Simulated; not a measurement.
**Ta3Sb (Pm-3n): equation of state**

The task here is to estimate one member of a computed series from the others.

Computed with an electronic-structure code (DFT PBE, scalar-relativistic, plane waves, PAW, unless a step's input says otherwise).

## Starting point

It takes space group Pm-3n (No. 223, cubic). Conventional cell: a = 5.297 Å, b = 5.297 Å, c = 5.297 Å, α = 90.00°, β = 90.00°, γ = 90.00°. Ta (site symmetry -4m2) has 2 Ta at 2.65 Å and 4 Sb at 2.96 Å as nearest neighbours. Sb (site symmetry m-3) has 12 Ta at 2.96 Å as nearest neighbours.

As a file:

```cif
data_structure
_symmetry_space_group_name_H-M 'Pm-3n'
_symmetry_Int_Tables_number 223
_cell_length_a 5.2970
_cell_length_b 5.2970
_cell_length_c 5.2970
_cell_angle_alpha 90.000
_cell_angle_beta 90.000
_cell_angle_gamma 90.000
_cell_volume 148.62
loop_
_atom_site_label
_atom_site_type_symbol
_atom_site_symmetry_multiplicity
_atom_site_Wyckoff_symbol
_atom_site_fract_x
_atom_site_fract_y
_atom_site_fract_z
_atom_site_occupancy
Ta1 Ta 6 c 0.25000 0.00000 0.50000 1
Sb1 Sb 2 a 0.00000 0.00000 0.00000 1
```

An earlier run at PBE left this cell at 18.578 Å³/atom and 0.00 GPa (6×6×6 mesh).

Volume factors to run: 0.980, 1.020, 0.960, 1.040.

The first run:

input.yaml

```yaml
crystal:
  lattice:
    - [5.2614168197, 0.0, 0.0]
    - [0.0, 5.2614168197, 0.0]
    - [0.0, 0.0, 5.2614168197]
  atoms:
    - { symbol: Ta, position: [0.25, 0.0, 0.5] }
    - { symbol: Ta, position: [0.5, 0.75, 0.0] }
    - { symbol: Ta, position: [0.75, 0.0, 0.5] }
    - { symbol: Ta, position: [0.5, 0.25, 0.0] }
    - { symbol: Ta, position: [0.0, 0.5, 0.75] }
    - { symbol: Ta, position: [0.0, 0.5, 0.25] }
    - { symbol: Sb, position: [0.0, 0.0, 0.0] }
    - { symbol: Sb, position: [0.5, 0.5, 0.5] }
basis:
  ecutwfc: 420
  ecutrho_ratio: 4
kpoints:
  mp_grid: { grid: [6, 6, 6] }
hamiltonian:
  xc: pbe
scf:
  occupations: { method: gaussian, width: 0.05 }
output:
  forces: true
  stress: true
  eigenvalues: true
```

Started as:

```bash
$ dft run input.yaml --threads 4 --pin off --max-ram 10240MiB --backend cpu --events-out ev --progress --plain --runs-dir out
```

Among the steps run: At 0.980 of the relaxed volume; At 1.020 of the relaxed volume; At 0.960 of the relaxed volume; Volume × 1.040.

One table of the session follows, with a row left open; its other results are not shown here.

It belongs to the step «Energy and pressure against volume». 

```
volume (Å³/atom)  energy (meV/atom)  pressure (GPa)
          17.835              18.68            8.35
          18.206               4.50            3.95
          18.578               0.00            0.00
          18.949                  ?               ?
          19.321              16.17           -6.71
```

**Question.** Estimate the row for volume (Å³/atom) = 18.949.

Worked estimate for «energy (meV/atom)». A straight line through the neighbours (18.578, 0.00) and (19.321, 16.17) gives 0.00 + (16.17 − 0.00) × (18.949 − 18.578) / (19.321 − 18.578) = 8.07; a parabola fitted to 3 rows on both sides gives 3.88.

The run gave: energy (meV/atom): 4.19; pressure (GPa): -3.55. In «energy (meV/atom)» the line misses by +3.88 and the parabola by -0.31.

Timing: 5 of the runs behind this (PBE single point; inputs of 8 atoms) took 2.1 to 30 s of wall time each (median 2.1 s), on 4 threads of Arm Neoverse V2. The hosts were shared, and the program was a development build.
